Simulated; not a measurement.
**CsGeCl3: random displacements**

Computed with DFT PBEsol, scalar-relativistic, plane waves, PAW. Settings: plane waves to 420 eV, k-mesh 6×6×6 (Γ-centred), Gaussian smearing 0.05 eV. Spin–orbit coupling is left out, which matters for the heavy elements here. No spin polarisation. Energies are free energies at this smearing, counted from the undisturbed cell; pressure is positive in compression.

The undisturbed cell (as given, not relaxed at this level, and it needn't be the usual structure):

```
Cs Ge Cl
1.0
     3.84682    2.22096    3.17830
    -3.84682    2.22096    3.17830
     0.00000   -4.44192    3.17830
Cs Ge Cl
1 1 3
Direct
  0.99840 0.99840 0.99840
  0.51553 0.51553 0.51553
  0.49671 0.49671 0.94864
  0.49671 0.94864 0.49671
  0.94864 0.49671 0.49671
```

The atoms are displaced (Å, in the unstrained cell):

```
atom ux uy uz
 Cs1  -0.047  -0.036  -0.064
 Ge2   0.055   0.031  -0.117
 Cl3   0.052  -0.047   0.073
 Cl4  -0.071  -0.019   0.170
 Cl5   0.010   0.071  -0.062
```

Strain (Voigt, engineering shear): (-0.0097, 0.0062, -0.0070, -0.0170, 0.0061, -0.0024).

(1) What are the energy change, the stress and the forces?

## Answers

(1) ΔE = 14.1 meV/atom; stress (xx, yy, zz, yz, xz, xy; compression positive) (-1.29, -1.98, -1.85, 0.42, 0.38, 0.18) GPa; gap on the mesh 1.60 eV.
```
atom Fx (eV/Å) Fy Fz
 Cs1       0.01   0.02  -0.01
 Ge2      -0.10  -0.17   0.45
 Cl3      -0.02   0.18  -0.20
 Cl4       0.10   0.00  -0.20
 Cl5       0.01  -0.03  -0.04
```

Cost: of two timed runs behind this (PBEsol single point; inputs of 5 atoms), the shorter took 13 s of wall time and the longer 45 s, on 2 threads (processor not recorded). Launch command: `dft run input.yaml --threads 2 --pin off --max-ram 2560MiB --backend cpu --events-out ev --progress --plain --runs-dir out`. The program was a development build.
